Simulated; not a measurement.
Crystal: MnIr.

```
CELL_PARAMETERS angstrom
2.72590 0.00000 0.00000
0.00000 2.72590 0.00000
0.00000 0.00000 3.64300
ATOMIC_POSITIONS crystal
Ir 0.00000 0.00000 0.00000
Mn 0.50000 0.50000 0.50000
```

Below is the output of the program for this cell. Logs are shortened: lines on timing, memory, paths and dates and some standing lists are left out, and cuts for length are marked.

```text
Warning: RAYON_NUM_THREADS=2 ignored (pool sized by the plan → 2); use --threads N
Ir: projections on atomic orbitals take those of the free atom 1s2 2s2 2p6 3s2 3p6 3d10 4s2 4p6 4d10 4f14 5s2 5p6 5d7 6s2, of charge +0.00 (hamiltonian.pseudopotentials.projection_atoms)
Mn: projections on atomic orbitals take those of the free atom 1s2 2s2 2p6 3s2 3p6 3d5 4s2, of charge +0.00 (hamiltonian.pseudopotentials.projection_atoms)
LAPW: plane waves up to 8.574 Å⁻¹, error target 1.0e-3 eV per atom; small_component_spin mean_spin; Mn in spheres of 1.289 Å, 15 of its electrons in bands, Dirac shells []; Ir in spheres of 1.363 Å, 41 of its electrons in bands, Dirac shells [] (how accurate: hamiltonian.pseudopotentials.lapw.basis_error, Limitations)
Engine: dft, aarch64-unknown-linux-gnu
Pseudopotentials: kind: all_electron
Pseudopotential: Ir, LAPW, valence charge 41, lapw/all_electron/scalar/gaussian/Ir, Koelling and Harmon's equation, gaussian nucleus
Pseudopotential: Mn, LAPW, valence charge 15, lapw/all_electron/scalar/gaussian/Mn, Koelling and Harmon's equation, gaussian nucleus
Functional definition: PBE
  parameter kappa = 0.804
  parameter beta = 0.06672455060314922
  exchange = pbe_x(kappa = kappa, mu = beta*pi^2/3)
  correlation = pbe_c(beta = beta)
Crystal: 2 atoms, lattice volume = 27.069 Å³
Basis set: ecut = 280.0806073769254 eV, 285 PW (Γ), exchange–correlation at level 2
Bands: 37, of which v1, the nominal top of the filled ones, is band 28 counted from 1 (27 counted from 0)
Symmetry: 16 space group operations
Space group: P4/mmm (ITA 123), of the structure as read, at distance tolerance 3.0e-5 Å
Magnetic group: BNS 123.339 (UNI 999), of the structure as read, at distance tolerance 3.0e-5 Å
k-points: 84 of 700
Non-local potential: Ir, projectors of the file, none
[... 34 lines left out ...]
Free energy (F): -516554.377435 eV
Harris-Foulkes:  -516554.377435 eV  (|F-HF|=2.03e-8)
Internal energy: -516554.361186 eV  (E = F + TS)
E sigma→0 (E₀):  -516554.369311 eV
Entropy (-TS):   -0.016249 eV (-8.124 meV/atom)
Fermi energy:    24.513563 eV
--- Per-component energies (eV) ---
  E_band       = -3247.628143
  E_kinetic    = 580749.571355
  E_xc         = -10897.476030
  E_electrostatic = -1086406.456512  (all electrons and nuclei)
  E_smearing   = -0.016249  (= −TS)
  E_closure    = 0.000000  (closes the sum)
  E_atoms      = -516535.479531  (free atoms, spherical and without spin; not in F)
  Σ components = -516554.377435   (vs F -516554.377435, Δ=0.00e0)
  Basis errors (estimates in eV, not in F): energy 2.4e-4 per atom: plane waves 1.9e-4 (9.8e-5 summed), levels above the bands 5.6e-118, relativity 4.4e-8, radial functions 4.3e-5, core shells 3.5e-7; eigenvalues (radial functions only) 2.3e-6; not estimated: angular momenta, meshes, grids; target (lapw.basis_error) 1.0e-3; muffin-tin radii Mn 1.289 Å, Ir 1.363 Å
--- Forces (eV/Å), atoms counted from 1 ---
  atom   1  Ir    -0.00000000     0.00000000     0.00000000
  atom   2  Mn    -0.00000000     0.00000000     0.00000000
  max |Σ_I F_I| component: 8.14e-31 eV/Å
--- Stress (GPa, compression-positive) ---
      -12.754901       0.000000       0.000000
        0.000000     -12.754901       0.000000
        0.000000       0.000000      -5.369612
  P = ⅓ Tr σ = -10.2931 GPa (-102.931 kbar)
--- Band table (eV; the first three rows and the last of 168) ---
  k-point 0 ↑: bands = ["-260.5667", "-260.5413", "-260.5398", "-260.5398", "-260.5134", "-67.8058", "-55.7088", "-32.2248", "-32.2209", "-32.2209", "-32.2082", "-32.1929", "-32.1929", "-32.1841", "-24.8585", "-24.5361", "-24.5361", "-24.3140", "-24.2404", "-24.2404", "15.0762", "18.4350", "18.7298", "21.9843", "21.9843", "22.7316", "23.4757", "23.9196", "25.3460", "25.7462", "25.7462", "27.5988", "36.3260", "36.4058", "36.4058", "41.1512", "44.2137"]
  k-point 1 ↑: bands = ["-260.5667", "-260.5413", "-260.5398", "-260.5398", "-260.5134", "-67.8058", "-55.7089", "-32.2249", "-32.2209", "-32.2209", "-32.2082", "-32.1929", "-32.1929", "-32.1841", "-24.8349", "-24.5263", "-24.5263", "-24.3423", "-24.2504", "-24.2504", "15.3465", "18.5727", "18.8217", "22.1012", "22.1012", "22.5723", "23.5375", "23.7710", "25.2689", "25.4259", "25.4259", "26.5198", "37.0273", "37.0273", "37.6052", "40.9786", "44.8052"]
  k-point 2 ↑: bands = ["-260.5667", "-260.5413", "-260.5398", "-260.5398", "-260.5134", "-67.8057", "-55.7090", "-32.2249", "-32.2209", "-32.2209", "-32.2082", "-32.1929", "-32.1929", "-32.1841", "-24.7685", "-24.5012", "-24.5012", "-24.4195", "-24.2759", "-24.2759", "16.0732", "18.9071", "19.0580", "22.1885", "22.4501", "22.4501", "23.3867", "23.7008", "24.5102", "24.6687", "24.6687", "25.0713", "38.6430", "38.6430", "39.7778", "40.7170", "44.7643"]
  k-point 83 ↓: bands = ["-260.5717", "-260.5570", "-260.5570", "-260.5360", "-260.5291", "-67.8274", "-53.7702", "-32.2466", "-32.2339", "-32.2339", "-32.2208", "-32.2076", "-32.2076", "-32.2059", "-24.9149", "-24.9149", "-24.6390", "-22.6538", "-22.6538", "-22.5069", "18.7458", "20.0648", "20.0648", "22.0706", "23.0606", "23.0606", "24.1434", "25.6655", "26.3151", "26.4228", "32.2539", "32.2539", "33.8336", "34.1691", "34.7397", "34.9341", "34.9341"]
--- Löwdin populations: 2 sites ---
  site symbol       q [e]    m [muB]
     0     Ir     76.9210    -0.1604
     1     Mn     24.6914     1.7835
  spilling = 0.003801 (of n_electrons = 102.000000)
```

What input gives this log?

Single point with PBE, collinear spin, ferromagnetic start. The files as run (others can give the same):

input.yaml
```yaml
crystal:
  lattice:
    - [2.7258966415, 0.0, 0.0]
    - [0.0, 2.7258966415, 0.0]
    - [0.0, 0.0, 3.643]
  atoms:
    - { symbol: Ir, position: [0.0, 0.0, 0.0], spin: 0.6 }
    - { symbol: Mn, position: [0.5, 0.5, 0.5], spin: 4.0 }
kpoints:
  mp_grid: { grid: [10, 10, 7] }
scf:
  occupations: { method: fermi_dirac, width: 0.05 }
hamiltonian:
  xc: pbe
  pseudopotentials: { kind: all_electron, lapw: { basis_error: 0.001 } }
magnetization:
  spin_polarized: true
output:
  forces: true
  stress: true
  eigenvalues: true
  populations: true
```

Potentials or basis: all-electron LAPW, scalar-relativistic.
Launch:
```sh
$ dft run input.yaml --threads 2 --pin off --max-ram 6144MiB --backend cpu --events-out ev --progress --plain --runs-dir out
```

Caveat: the starting moments weren't kept.

Cost: the PBE single point behind this (2 atoms in its input) took 56 s of wall time on 2 threads of Arm Neoverse V1, with a peak memory of 0.69 GiB. The host was shared, so the time is rough. The program was a development build.
